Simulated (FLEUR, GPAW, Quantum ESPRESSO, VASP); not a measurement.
## PBE, PBEsol, WC against experiment: the bulk modulus of 6 crystals

Computed bulk modulus (GPa) beside measured values. Moduli come from Birch-Murnaghan fits over scaled cells with fixed shape and fractions. Spin polarisation and spin-orbit coupling are off unless named.

- PBE: VASP (PAW files made for PBE); cutoff 520 eV; k meshes of 512 to 2197 points
- PBEsol: VASP (PAW files made for PBE) for Al, Cu, Ta; Quantum ESPRESSO (PseudoDojo 0.4.1 SR PBEsol standard) for GaP, SiC; GPAW (PAW data sets generated for this functional) for BAs; cutoffs 520 to 1116 eV; k meshes of 512 to 2197 points
- WC: GPAW (PAW data sets generated for this functional) for BAs, Cu, Ta, SiC; FLEUR (all-electron) for GaP, Al; cutoffs 600 to 800 eV for plane waves; k meshes of 512 to 2197 points

| crystal | measured | T (K) | source | PBE | PBEsol | WC |
| --- | --- | --- | --- | --- | --- | --- |
| GaP (F-43m) | 87.5 | - | [1] | 76.4 | 84.7 | 85.2 |
| Al (Fm-3m) | 76.9 | - | [2] | 79.1 | 83.5 | 81.3 |
| BAs (F-43m) | 148 | - | [3] | 132.0 | 141.4 | 141.0 |
| Cu (Fm-3m) | 139 | - | [4] | 138.8 | 165.4 | 162.8 |
| Ta (Im-3m) | 194 | - | [5] | 195.8 | 213.9 | 211.2 |
| SiC (F-43m) | 228 | 300 | [6] | 212.2 | 220.6 | 221.2 |
| mean error (%) |  |  |  | -4.5 | +4.5 | +3.6 |
| mean absolute error (%) |  |  |  | 5.7 | 8.1 | 7.0 |

Measured values as reported or quoted in: [1] arxiv:1709.06667. [2] pmc:3831299, doi:10.1107/S0021889813023728. [3] arxiv:1911.11281, doi:10.1063/1.5116025. [4] pmc:10161880, doi:10.1107/S160057752300108X. [5] arxiv:1910.08312. [6] arxiv:1808.08201. A dash under T means that the source gives none. Most values rest on one paper, and a large miss can be the paper's sample or method.

Mean absolute errors: PBE 5.7, WC 7.0, PBEsol 8.1 %; mean signed errors: PBE -4.5, PBEsol +4.5, WC +3.6 %. The worst miss is PBEsol on Cu (+19.0 %).  The runs are for a static lattice, while the measurements hold temperature and zero-point motion. Meshes of this size aren't converged for the metals. Columns can differ in programs, potentials, basis sets, cutoffs and meshes within a row, which adds scatter of its own.

PBE gives the softest lattice in every row, while PBEsol and WC stay close to each other. The main reason is exchange: PBE's stronger gradient enhancement favours inhomogeneous densities and tends to lengthen bonds, whereas the other two weaken it to suit slowly varying densities in solids. Since the bulk modulus falls steeply as volume grows, a small shift in equilibrium volume is amplified.

Whether the added stiffness helps depends on the crystal. It reduces the underestimate for the covalent semiconductors GaP, BAs and SiC, but moves Al and Ta further above experiment and takes Cu from near-exact agreement to well above it. PBE's lower mean absolute error therefore reflects the mix of crystals and doesn't make it the better choice for the semiconductors. The modest mean signed errors of PBEsol and WC likewise hide opposing deviations in the two groups. Zero-point and thermal motion normally soften a lattice, so including them would probably reduce the overestimates for the metals but widen the remaining shortfall for the semiconductors.

Wall times, where recorded: PBEsol equation of state in Quantum ESPRESSO (2 runs, 2 atoms), 50 s to 2.1 min each on one thread. Each time covers all that its run computed. The hosts were shared with other jobs. Quantum ESPRESSO was version 7.5.
